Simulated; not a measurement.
Crystal: MgAlB4.

```
Al Mg B
1.0
     3.02732    0.00000    0.00000
    -1.51366    2.62174    0.00000
     0.00000    0.00000    6.72194
Al Mg B
1 1 4
Direct
  0.00000 0.00000 0.00000
  0.00000 0.00000 0.50000
  0.66667 0.33333 0.76631
  0.33333 0.66667 0.23369
  0.33333 0.66667 0.76631
  0.66667 0.33333 0.23369
```

The cell comes from a database or a generator and needn't be the stable form of this composition.

```yaml
Program: an electronic-structure code
Task: single point
Functional: PBE
Potentials_or_basis: built-in PAW
Cutoff: "420 eV (not typed: the program's choice for these potentials)"
k_mesh: 10 × 10 × 4
Occupations: fermi-dirac, width 0.05 eV
Spin: no spin polarisation
```

On this cell: pressure 2.3 GPa; largest force 0.022 eV/Å; band gap on the k mesh none (metal or under the smearing width).

The same run follows on a disturbed copy (atoms moved at random, drawn with an rms of 0.05 Å):

```
Al Mg B
1.0
     3.02732    0.00000    0.00000
    -1.51366    2.62174    0.00000
     0.00000    0.00000    6.72194
Al Mg B
1 1 4
Cartesian
  0.0173 -0.0247 -0.0286
  0.0096 -0.0004 3.3621
  1.4983 0.8399 5.1482
  -0.0255 1.7766 1.5924
  0.0100 1.7420 5.1527
  1.5302 0.8644 1.5539
```

Q: What changes?

A: The energy (extrapolated to zero smearing) moves by +8.2 meV/atom; pressure 2.6 GPa; largest force 0.942 eV/Å; band gap on the k mesh none (metal or under the smearing width).

Forces in eV/Å, atoms in the order of the input:
```
Al  -0.114  0.082  0.407
Mg  -0.068 -0.010 -0.097
B    0.423  0.472 -0.060
B    0.615 -0.616 -0.360
B   -0.332 -0.447 -0.138
B   -0.524  0.520  0.247
```

Stress tensor (GPa, compression positive):
```
2.19 0.12 0.01
0.12 3.46 0.04
0.01 0.04 2.03
```

Cost: of two timed runs behind this (PBE single point; inputs of 6 atoms), the shorter took 1.4 s of wall time and the longer 10 s, on 2 threads of Arm Neoverse V1. Launch command: `dft run input.yaml --threads 2 --pin off --max-ram 5120MiB --backend cpu --events-out ev --progress --plain --runs-dir out`. The hosts were shared, so the times are rough. The program was a development build.
